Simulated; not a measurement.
# NaCuO2 (C2/m): one cell, many starting occupations (series 2)

Aim: start the open shells of NaCuO2 (C2/m) from different occupation matrices at one fixed cell, and see in which states the SCF ends. Cell and atoms stay fixed.

Computed with an electronic-structure code (DFT PBE+U (U_eff = 3 eV on Cu d), plane waves, PAW, unless a step's input says otherwise).

## Step 1: The starting structure

Symmetry: C2/m, No. 12, monoclinic system. Conventional cell: a = 6.354 Å, b = 2.748 Å, c = 6.104 Å, α = 90.00°, β = 120.76°, γ = 90.00°. Na (site symmetry 2/m) has 6 O at 2.31 to 2.39 Å as nearest neighbours. Around Cu (site symmetry 2/m) lie 4 O at 1.85 Å. Around O (site symmetry m) lie 2 Cu at 1.85 Å and 3 Na at 2.31 to 2.39 Å.

Coordinates:

```
Na Cu O
1.0
     3.17703   -1.37400    0.00000
     0.05543    1.37400    5.24583
    -6.24319    0.00000   10.49165
Na Cu O
2 2 4
Direct
  0.50000 0.50000 0.00000
  0.50000 0.50000 0.50000
  0.00000 0.00000 0.00000
  0.00000 0.00000 0.50000
  0.65500 0.65500 0.78750
  0.34500 0.34500 0.21250
  0.65500 0.65500 0.28750
  0.34500 0.34500 0.71250
```

Magnetic order typed: antiferromagnetic, doubled cell 0 1/2 1/2.

The runs: random orbitals: single harmonics, second filling; random orbitals: fully mixed, first filling; random orbitals: single harmonics, first filling; random orbitals: fully mixed, one electron fewer; random orbitals: drawn by pairs, second filling.

An earlier series on this cell reached its lowest free state from «from atoms, default search», perhaps among other starts (it ended without moments).

## Step 2: Random orbitals: single harmonics, second filling

input.yaml

```yaml
crystal:
  lattice:
    - [3.1770266, -1.37399952, 0.0]
    - [0.05543283, 1.37399952, 5.24582532]
    - [-6.24318754, 0.0, 10.49165064]
  atoms:
    - { symbol: Na, position: [0.5, 0.5, 0.0] }
    - { symbol: Cu, position: [0.0, 0.0, 0.0], spin: 0.3 }
    - { symbol: O, position: [0.655, 0.655, 0.7875] }
    - { symbol: O, position: [0.345, 0.345, 0.2125] }
    - { symbol: Na, position: [0.5, 0.5, 0.5] }
    - { symbol: Cu, position: [0.0, 0.0, 0.5], spin: -0.3 }
    - { symbol: O, position: [0.655, 0.655, 0.2875] }
    - { symbol: O, position: [0.345, 0.345, 0.7125] }
basis:
  ecutwfc: 420
  ecutrho_ratio: 4
kpoints:
  mp_grid: { grid: [8, 8, 4] }
hamiltonian:
  xc: pbe
  hubbard:
    sites:
      - { site: 1, l: d, u_eff: 3.0, starting_ns: [{ spin: up, occupation_matrix: s1up }, { spin: down, occupation_matrix: s1down }] }
      - { site: 5, l: d, u_eff: 3.0, starting_ns: [{ spin: up, occupation_matrix: s5up }, { spin: down, occupation_matrix: s5down }] }
    occupation_matrices:
      s1up:
        matrix:
          - [0.97, 0.0, 0.0, 0.0, 0.0]
          - [0.0, 0.02, 0.0, 0.0, 0.0]
          - [0.0, 0.0, 0.97, 0.0, 0.0]
          - [0.0, 0.0, 0.0, 0.97, 0.0]
          - [0.0, 0.0, 0.0, 0.0, 0.97]
      s1down:
        matrix:
          - [0.97, 0.0, 0.0, 0.0, 0.0]
          - [0.0, 0.97, 0.0, 0.0, 0.0]
          - [0.0, 0.0, 0.97, 0.0, 0.0]
          - [0.0, 0.0, 0.0, 0.02, 0.0]
          - [0.0, 0.0, 0.0, 0.0, 0.97]
      s5up:
        matrix:
          - [0.97, 0.0, 0.0, 0.0, 0.0]
          - [0.0, 0.02, 0.0, 0.0, 0.0]
          - [0.0, 0.0, 0.97, 0.0, 0.0]
          - [0.0, 0.0, 0.0, 0.97, 0.0]
          - [0.0, 0.0, 0.0, 0.0, 0.97]
      s5down:
        matrix:
          - [0.97, 0.0, 0.0, 0.0, 0.0]
          - [0.0, 0.97, 0.0, 0.0, 0.0]
          - [0.0, 0.0, 0.02, 0.0, 0.0]
          - [0.0, 0.0, 0.0, 0.97, 0.0]
          - [0.0, 0.0, 0.0, 0.0, 0.97]
    ns_hold: { iters: 12 }
scf:
  occupations: { method: gaussian, width: 0.05 }
  lower_state_search: "off"
  max_iter: 150
output:
  forces: true
  stress: true
  eigenvalues: true
  populations: true
  hubbard: { sites: [{ site: 1, l: d }, { site: 5, l: d }] }
magnetization:
  spin_polarized: true
```

The typed matrices put 0.97 on the chosen orbitals and 0.02 on the others, and are held for 12 cycles.

Run with:

```console
dft run input.yaml --threads 4 --pin off --max-ram 6144MiB --backend cpu --events-out ev --progress --plain --runs-dir out
```

Output (excerpt; [...] marks lines left out):

```text
Warning: crystal.symmetry: narrowed to the stabiliser of the occupation matrices — unitary ops 2 → 2, anti-unitary 2 → 0; lowered by the specified shells (site 1, l: d), (site 5, l: d); largest admitted image defect 4.4e-16, smallest excluded 9.5e-1 — at a splitting's scale: the group the [...]
Warning: RAYON_NUM_THREADS=4 ignored (pool sized by the plan → 4); use --threads N
[...]
Na: projections on atomic orbitals take those of the free atom [He] 2s2 2p6 3s1, of charge +0.00 (hamiltonian.pseudopotentials.projection_atoms); the dataset's partial waves leave at most 1.8e-8 of an orbital's norm unspanned inside its sphere
Cu: projections on atomic orbitals take those of the free atom [Ne] 3s2 3p6 3d10 4s1, of charge +0.00 (hamiltonian.pseudopotentials.projection_atoms); the dataset's partial waves leave at most 2.0e-6 of an orbital's norm unspanned inside its sphere
O: projections on atomic orbitals take those of the free atom [He] 2s2 2p4, of charge +0.00 (hamiltonian.pseudopotentials.projection_atoms); the dataset's partial waves leave at most 1.9e-8 of an orbital's norm unspanned inside its sphere
[...]
Pseudopotentials: kind: paw
Pseudopotential: Na, paw, valence charge 9, recommended cutoff 420 eV (normal), Na.paw
Pseudopotential: Cu, paw, valence charge 19, recommended cutoff 420 eV (normal), Cu.paw
Pseudopotential: O, paw, valence charge 6, recommended cutoff 420 eV (normal), O.paw
Functional definition: PBE
[...]
Crystal: 8 atoms, lattice volume = 91.597 Å³
Basis set: ecut = 420 eV, 1789 PW (Γ), FFT grids on a1, a2, a1−2a2+a3, exchange–correlation on 48×80×72 points (8 copies of the dense FFT grid, shifted against one another)
Bands: 49, of which v1, the nominal top of the filled ones, is band 40 counted from 1 (39 counted from 0)
Symmetry: 2 space group operations
[...]
WARN: the starting moments were not kept: the SCF closed with an absolute magnetisation of 8.0e-6 μB, where they sum to 0.6 μB in size (2 sites). That is at most 0.1 of that sum. Measured as dr2_m measures the in/out step, that magnetisation stands 3.6e-11 eV from none, at or under the [...]
WARN: hamiltonian.hubbard: on 3 of 4 specified blocks the occupation matrix of this SCF's result fails the test of the specified filling. At site 1 ↑ (sites count from 0 in the list of atoms of the cell that this SCF solves) the least filled combination of the orbitals specified full has [...]
Occupation matrices written to <dir>
--- Löwdin populations: 8 sites ---
  site symbol       q [e]    m [muB]
     0     Na      8.2637     0.0000
     1     Cu     17.7907    -0.0000
     2      O      6.8809    -0.0000
     3      O      6.8809    -0.0000
     4     Na      8.2637     0.0000
     5     Cu     17.7907     0.0000
     6      O      6.8809    -0.0000
     7      O      6.8809    -0.0000
  spilling = 0.004596 (of n_electrons = 80.000000)
--- Occupation matrices: 2 shells (run DFT+U table (all-electron-ortho-atomic); ε = 3.01e-4) ---
  Cu1 d_3D: site group C2h (2/m); on the run's cell Ci (-1)
  Cu1 d_3D up     Tr n = 4.6124  λ = 0.646 0.977 0.996 0.997 0.997  [yz 0.95 Bg(1.00)/Ag(1.00) | x2-y2 0.79 Ag(1.00)/Ag(1.00) | z2 0.83 Ag(1.00)/Ag(1.00) | xy 0.95 Bg(1.00)/Ag(1.00) | xz 0.86 Ag(1.00)/Ag(1.00)]
  Cu1 d_3D dn     Tr n = 4.6124  λ = 0.646 0.977 0.996 0.997 0.997  [yz 0.95 Bg(1.00)/Ag(1.00) | x2-y2 0.79 Ag(1.00)/Ag(1.00) | z2 0.83 Ag(1.00)/Ag(1.00) | xy 0.95 Bg(1.00)/Ag(1.00) | xz 0.86 Ag(1.00)/Ag(1.00)]
  specified occupation → Cu1 d_3D up: matrix, ‖Δ‖_F = 1.0283, Tr Δ = -0.7124, displaced = 0.6805, d_λ = 0.6274; orbital distance = 1.4142
  specified occupation → Cu1 d_3D dn: matrix, ‖Δ‖_F = 1.0153, Tr Δ = -0.7124, displaced = 0.6805, d_λ = 0.6274; orbital distance = 1.4142
  Cu5 d_3D: site group C2h (2/m); on the run's cell Ci (-1)
  Cu5 d_3D up     Tr n = 4.6124  λ = 0.646 0.977 0.996 0.997 0.997  [yz 0.95 Bg(1.00)/Ag(1.00) | x2-y2 0.79 Ag(1.00)/Ag(1.00) | z2 0.83 Ag(1.00)/Ag(1.00) | xy 0.95 Bg(1.00)/Ag(1.00) | xz 0.86 Ag(1.00)/Ag(1.00)]
  Cu5 d_3D dn     Tr n = 4.6124  λ = 0.646 0.977 0.996 0.997 0.997  [yz 0.95 Bg(1.00)/Ag(1.00) | x2-y2 0.79 Ag(1.00)/Ag(1.00) | z2 0.83 Ag(1.00)/Ag(1.00) | xy 0.95 Bg(1.00)/Ag(1.00) | xz 0.86 Ag(1.00)/Ag(1.00)]
  specified occupation → Cu5 d_3D up: matrix, ‖Δ‖_F = 1.0283, Tr Δ = -0.7124, displaced = 0.6805, d_λ = 0.6274; orbital distance = 1.4142
  specified occupation → Cu5 d_3D dn: matrix, ‖Δ‖_F = 0.6525, Tr Δ = -0.7124, displaced = 0.3562, d_λ = 0.6274; orbital distance = 0.3106
  Tr n, λ and their labels are of the run-group-symmetrised matrices; stabiliser: 8 of 8 elements of G0×{1,Θ} (closed), max defect 3.3e-6 at τ = 6.4e-5
```

Run time: 34 s. Hardware: 4 threads of Intel Xeon Platinum 8488C (Sapphire Rapids), shared host; peak memory 1.4 GiB.

It ends with a gap on the mesh of 0.68 eV, pressure 3.7 GPa, no moment over 0.05 μB in any sphere, largest force component 0.11 eV/Å, 2 symmetry operations imposed. The program reports that the typed filling wasn't kept.

How the shells are filled (orbitals counted by the eigenvalues of the occupation matrices):

```tsv
shell	channel	electrons	over 0.8	0.2 to 0.8	under 0.2
Cu 3d (atom 2)	up	4.61	4	1	0
Cu 3d (atom 2)	down	4.61	4	1	0
```

## Step 3: Random orbitals: fully mixed, first filling

input.yaml

```yaml
crystal:
  lattice:
    - [3.1770266, -1.37399952, 0.0]
    - [0.05543283, 1.37399952, 5.24582532]
    - [-6.24318754, 0.0, 10.49165064]
  atoms:
    - { symbol: Na, position: [0.5, 0.5, 0.0] }
    - { symbol: Cu, position: [0.0, 0.0, 0.0], spin: 2.0 }
    - { symbol: O, position: [0.655, 0.655, 0.7875] }
    - { symbol: O, position: [0.345, 0.345, 0.2125] }
    - { symbol: Na, position: [0.5, 0.5, 0.5] }
    - { symbol: Cu, position: [0.0, 0.0, 0.5], spin: -2.0 }
    - { symbol: O, position: [0.655, 0.655, 0.2875] }
    - { symbol: O, position: [0.345, 0.345, 0.7125] }
basis:
  ecutwfc: 420
  ecutrho_ratio: 4
kpoints:
  mp_grid: { grid: [8, 8, 4] }
hamiltonian:
  xc: pbe
  hubbard:
    sites:
      - { site: 1, l: d, u_eff: 3.0, starting_ns: [{ spin: up, occupation_matrix: s1up }, { spin: down, occupation_matrix: s1down }] }
      - { site: 5, l: d, u_eff: 3.0, starting_ns: [{ spin: up, occupation_matrix: s5up }, { spin: down, occupation_matrix: s5down }] }
    occupation_matrices:
      s1up:
        matrix:
          - [0.97, 0.0, 0.0, 0.0, 0.0]
          - [0.0, 0.97, 0.0, 0.0, 0.0]
          - [0.0, 0.0, 0.97, 0.0, 0.0]
          - [0.0, 0.0, 0.0, 0.97, 0.0]
          - [0.0, 0.0, 0.0, 0.0, 0.97]
      s1down:
        matrix:
          - [0.57929, -0.1046, 0.34034, -0.26673, 0.14353]
          - [-0.1046, 0.84143, -0.11931, -0.23895, 0.15276]
          - [0.34034, -0.11931, 0.23321, -0.11824, 0.11421]
          - [-0.26673, -0.23895, -0.11824, 0.50879, 0.28846]
          - [0.14353, 0.15276, 0.11421, 0.28846, 0.78729]
      s5up:
        matrix:
          - [0.57929, -0.1046, 0.34034, -0.26673, 0.14353]
          - [-0.1046, 0.84143, -0.11931, -0.23895, 0.15276]
          - [0.34034, -0.11931, 0.23321, -0.11824, 0.11421]
          - [-0.26673, -0.23895, -0.11824, 0.50879, 0.28846]
          - [0.14353, 0.15276, 0.11421, 0.28846, 0.78729]
      s5down:
        matrix:
          - [0.97, 0.0, 0.0, 0.0, 0.0]
          - [0.0, 0.97, 0.0, 0.0, 0.0]
          - [0.0, 0.0, 0.97, 0.0, 0.0]
          - [0.0, 0.0, 0.0, 0.97, 0.0]
          - [0.0, 0.0, 0.0, 0.0, 0.97]
    ns_hold: { iters: 5 }
scf:
  occupations: { method: gaussian, width: 0.05 }
  lower_state_search: "off"
  max_iter: 150
output:
  forces: true
  stress: true
  eigenvalues: true
  populations: true
  hubbard: { sites: [{ site: 1, l: d }, { site: 5, l: d }] }
magnetization:
  spin_polarized: true
```

The typed matrices put 0.97 on the chosen orbitals and 0.02 on the others, and are held for 5 cycles.

Run with:

```console
dft run input.yaml --threads 4 --pin off --max-ram 6144MiB --backend cpu --events-out ev --progress --plain --runs-dir out
```

Output (excerpt; [...] marks lines left out):

```text
Warning: RAYON_NUM_THREADS=4 ignored (pool sized by the plan → 4); use --threads N
[...]
Na: projections on atomic orbitals take those of the free atom [He] 2s2 2p6 3s1, of charge +0.00 (hamiltonian.pseudopotentials.projection_atoms); the dataset's partial waves leave at most 1.8e-8 of an orbital's norm unspanned inside its sphere
Cu: projections on atomic orbitals take those of the free atom [Ne] 3s2 3p6 3d10 4s1, of charge +0.00 (hamiltonian.pseudopotentials.projection_atoms); the dataset's partial waves leave at most 2.0e-6 of an orbital's norm unspanned inside its sphere
O: projections on atomic orbitals take those of the free atom [He] 2s2 2p4, of charge +0.00 (hamiltonian.pseudopotentials.projection_atoms); the dataset's partial waves leave at most 1.9e-8 of an orbital's norm unspanned inside its sphere
[...]
[... 3 set-up lines as earlier in the session ...]
[...]
WARN: the starting moments were not kept: the SCF closed with an absolute magnetisation of 1.1e-5 μB, where they sum to 4 μB in size (2 sites). That is at most 0.1 of that sum. Measured as dr2_m measures the in/out step, that magnetisation stands 2.9e-11 eV from none, at or under the [...]
  Cu1 d_3D dn     Tr n = 4.6124  λ = 0.646 0.977 0.996 0.997 0.997  [yz 0.95 Bg(1.00)/Ag(1.00) | x2-y2 0.79 Ag(1.00)/Ag(1.00) | 3× xy 0.32 Ag(0.67)/Ag(1.00)]
  specified occupation → Cu1 d_3D up: matrix, ‖Δ‖_F = 0.3277, Tr Δ = +0.2376, displaced = 0.2055, d_λ = 0.3277; orbital distance = 0.0000
  specified occupation → Cu1 d_3D dn: matrix, ‖Δ‖_F = 1.2103, Tr Δ = -1.6624, displaced = 0.9094, d_λ = 1.1442; orbital distance = 1.2612
  Cu5 d_3D: site group C2h (2/m); on the run's cell Ci (-1)
  Cu5 d_3D up     Tr n = 4.6124  λ = 0.646 0.977 0.996 0.997 0.997  [yz 0.95 Bg(1.00)/Ag(1.00) | x2-y2 0.79 Ag(1.00)/Ag(1.00) | 3× xy 0.32 Ag(0.67)/Ag(1.00)]
  Cu5 d_3D dn     Tr n = 4.6124  λ = 0.646 0.977 0.996 0.997 0.997  [yz 0.95 Bg(1.00)/Ag(1.00) | x2-y2 0.79 Ag(1.00)/Ag(1.00) | 3× xy 0.32 Ag(0.67)/Ag(1.00)]
  specified occupation → Cu5 d_3D up: matrix, ‖Δ‖_F = 1.2103, Tr Δ = -1.6624, displaced = 0.9094, d_λ = 1.1442; orbital distance = 1.2612
  specified occupation → Cu5 d_3D dn: matrix, ‖Δ‖_F = 0.3277, Tr Δ = +0.2376, displaced = 0.2055, d_λ = 0.3277; orbital distance = 0.0000
  Tr n, λ and their labels are of the run-group-symmetrised matrices; stabiliser: 8 of 8 elements of G0×{1,Θ} (closed), max defect 4.9e-6 at τ = 3.7e-4
```

Run time: 16 s. Hardware: 4 threads of Intel Xeon Platinum 8488C (Sapphire Rapids), shared host; peak memory 1.3 GiB.

It ends with a gap on the mesh of 0.68 eV, pressure 3.7 GPa, no moment over 0.05 μB in any sphere, largest force component 0.11 eV/Å, 2 symmetry operations imposed. The program reports that the typed filling wasn't kept.

The shells' filling, with natural orbitals sorted by occupation:

```tsv
shell	channel	electrons	over 0.8	0.2 to 0.8	under 0.2
Cu 3d (atom 2)	up	4.61	4	1	0
Cu 3d (atom 2)	down	4.61	4	1	0
```

## Step 4: Random orbitals: single harmonics, first filling

input.yaml: that of step 3 with these lines changed.

```diff
@@ -35,14 +35,14 @@
         matrix:
-          - [0.57929, -0.1046, 0.34034, -0.26673, 0.14353]
-          - [-0.1046, 0.84143, -0.11931, -0.23895, 0.15276]
-          - [0.34034, -0.11931, 0.23321, -0.11824, 0.11421]
-          - [-0.26673, -0.23895, -0.11824, 0.50879, 0.28846]
-          - [0.14353, 0.15276, 0.11421, 0.28846, 0.78729]
+          - [0.02, 0.0, 0.0, 0.0, 0.0]
+          - [0.0, 0.02, 0.0, 0.0, 0.0]
+          - [0.0, 0.0, 0.97, 0.0, 0.0]
+          - [0.0, 0.0, 0.0, 0.97, 0.0]
+          - [0.0, 0.0, 0.0, 0.0, 0.97]
       s5up:
         matrix:
-          - [0.57929, -0.1046, 0.34034, -0.26673, 0.14353]
-          - [-0.1046, 0.84143, -0.11931, -0.23895, 0.15276]
-          - [0.34034, -0.11931, 0.23321, -0.11824, 0.11421]
-          - [-0.26673, -0.23895, -0.11824, 0.50879, 0.28846]
-          - [0.14353, 0.15276, 0.11421, 0.28846, 0.78729]
+          - [0.97, 0.0, 0.0, 0.0, 0.0]
+          - [0.0, 0.02, 0.0, 0.0, 0.0]
+          - [0.0, 0.0, 0.97, 0.0, 0.0]
+          - [0.0, 0.0, 0.0, 0.02, 0.0]
+          - [0.0, 0.0, 0.0, 0.0, 0.97]
       s5down:
@@ -54,3 +54,3 @@
           - [0.0, 0.0, 0.0, 0.0, 0.97]
-    ns_hold: { iters: 5 }
+    ns_hold: { iters: 12 }
 scf:
```

The typed matrices put 0.97 on the chosen orbitals and 0.02 on the others, and are held for 12 cycles.

Run with:

```console
dft run input.yaml --threads 4 --pin off --max-ram 6144MiB --backend cpu --events-out ev --progress --plain --runs-dir out
```

Output (excerpt; [...] marks lines left out):

```text
Warning: crystal.symmetry: narrowed to the stabiliser of the occupation matrices — unitary ops 2 → 2, anti-unitary 2 → 0; lowered by the specified shells (site 1, l: d), (site 5, l: d); largest admitted image defect 4.4e-16, smallest excluded 9.5e-1 — at a splitting's scale: the group the [...]
Warning: RAYON_NUM_THREADS=4 ignored (pool sized by the plan → 4); use --threads N
[...]
Na: projections on atomic orbitals take those of the free atom [He] 2s2 2p6 3s1, of charge +0.00 (hamiltonian.pseudopotentials.projection_atoms); the dataset's partial waves leave at most 1.8e-8 of an orbital's norm unspanned inside its sphere
Cu: projections on atomic orbitals take those of the free atom [Ne] 3s2 3p6 3d10 4s1, of charge +0.00 (hamiltonian.pseudopotentials.projection_atoms); the dataset's partial waves leave at most 2.0e-6 of an orbital's norm unspanned inside its sphere
O: projections on atomic orbitals take those of the free atom [He] 2s2 2p4, of charge +0.00 (hamiltonian.pseudopotentials.projection_atoms); the dataset's partial waves leave at most 1.9e-8 of an orbital's norm unspanned inside its sphere
[...]
[... 1 set-up line as earlier in the session ...]
[...]
WARN: the starting moments were not kept: the SCF closed with an absolute magnetisation of 1.1e-5 μB, where they sum to 4 μB in size (2 sites). That is at most 0.1 of that sum. Measured as dr2_m measures the in/out step, that magnetisation stands 7.3e-11 eV from none, at or under the [...]
  Cu1 d_3D dn     Tr n = 4.6124  λ = 0.646 0.977 0.996 0.997 0.997  [yz 0.95 Bg(1.00)/Ag(1.00) | x2-y2 0.79 Ag(1.00)/Ag(1.00) | z2 0.83 Ag(1.00)/Ag(1.00) | xy 0.95 Bg(1.00)/Ag(1.00) | xz 0.86 Ag(1.00)/Ag(1.00)]
  specified occupation → Cu1 d_3D up: matrix, ‖Δ‖_F = 0.3277, Tr Δ = +0.2376, displaced = 0.2055, d_λ = 0.3277; orbital distance = 0.0000
  specified occupation → Cu1 d_3D dn: matrix, ‖Δ‖_F = 1.4162, Tr Δ = -1.6624, displaced = 1.1555, d_λ = 1.1442; orbital distance = 1.8904
  Cu5 d_3D: site group C2h (2/m); on the run's cell Ci (-1)
  Cu5 d_3D up     Tr n = 4.6124  λ = 0.646 0.977 0.996 0.997 0.997  [yz 0.95 Bg(1.00)/Ag(1.00) | x2-y2 0.79 Ag(1.00)/Ag(1.00) | z2 0.83 Ag(1.00)/Ag(1.00) | xy 0.95 Bg(1.00)/Ag(1.00) | xz 0.86 Ag(1.00)/Ag(1.00)]
  Cu5 d_3D dn     Tr n = 4.6124  λ = 0.646 0.977 0.996 0.997 0.997  [yz 0.95 Bg(1.00)/Ag(1.00) | x2-y2 0.79 Ag(1.00)/Ag(1.00) | z2 0.83 Ag(1.00)/Ag(1.00) | xy 0.95 Bg(1.00)/Ag(1.00) | xz 0.86 Ag(1.00)/Ag(1.00)]
  specified occupation → Cu5 d_3D up: matrix, ‖Δ‖_F = 1.4074, Tr Δ = -1.6624, displaced = 1.1555, d_λ = 1.1442; orbital distance = 1.4843
  specified occupation → Cu5 d_3D dn: matrix, ‖Δ‖_F = 0.3277, Tr Δ = +0.2376, displaced = 0.2055, d_λ = 0.3277; orbital distance = 0.0000
  Tr n, λ and their labels are of the run-group-symmetrised matrices; stabiliser: 8 of 8 elements of G0×{1,Θ} (closed), max defect 6.0e-6 at τ = 1.1e-4
```

Wall time 34 s (4 threads of Intel Xeon Platinum 8488C (Sapphire Rapids), shared host); peak memory 1.3 GiB.

It ends with a gap on the mesh of 0.68 eV, pressure 3.7 GPa, no moment over 0.05 μB in any sphere, largest force component 0.11 eV/Å, 2 symmetry operations imposed. The program reports that the typed filling wasn't kept.

How the shells are filled (orbitals counted by the eigenvalues of the occupation matrices):

```tsv
shell	channel	electrons	over 0.8	0.2 to 0.8	under 0.2
Cu 3d (atom 2)	up	4.61	4	1	0
Cu 3d (atom 2)	down	4.61	4	1	0
```

(Part 1 of 2 ends here.)
